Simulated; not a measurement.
Runs of the program on ZrTiN2. Symmetry: R-3m, No. 166, trigonal system. The conventional cell has a = 3.148 Å, b = 3.148 Å, c = 15.354 Å, α = 90.00°, β = 90.00°, γ = 120.00°. Around Zr (site symmetry -3m) lie 6 N at 2.28 Å. Ti (site symmetry -3m) has 6 N at 2.17 Å as nearest neighbours. Around N (site symmetry 3m) lie 3 Ti at 2.17 Å and 3 Zr at 2.28 Å. The cell comes from a database or a generator and needn't be the stable form of this composition.

| task | level | cutoff (eV) | basis error allowed | pressure (GPa) | V0 of scaled cells (Å³/atom) | B0 (GPa) | largest force (eV/Å) |
| --- | --- | --- | --- | --- | --- | --- | --- |
| band structure | LDA | 300 | 0.002 eV/atom | -15.8 | - | - | 0.22 |
| band structure | r2SCAN | 302 | 0.002 eV/atom | (b) | - | - | 0.22 |
| equation of state | PBEsol | - | 0.001 eV/atom | - | (a) | 280 | - |
| equation of state | r2SCAN | - | 0.002 eV/atom | - | 10.77 | 274 | - |
| single point | PBEsol | 327 | 0.001 eV/atom | -10.3 | - | - | 0.20 |

Alike in all rows: potentials or basis all-electron LAPW, scalar-relativistic; no spin polarisation; cell as given; k mesh 10 × 10 × 10; smearing fermi-dirac 0.05 eV.

Question: Fill in the values left out.

Answer: (a) 10.55; (b) -5.0.

Caveats: the cell was scaled at fixed shape and fractional positions, which overstates the stiffness of a crystal with free parameters, most of all of layers and chains (some runs).

Not every run made on this cell is shown here.

Wall time of the runs with 4 atoms in the input: PBEsol single point, 35 s; LDA band structure, 44 s; r2SCAN band structure, 48 s; PBEsol equation of state, 3.9 min; r2SCAN equation of state, 4.1 min. They ran on 2 threads of AMD EPYC 7R43 (Zen 3) or Arm Neoverse V2. Each time covers all that its run computed. The hosts were shared, and the program was a development build.
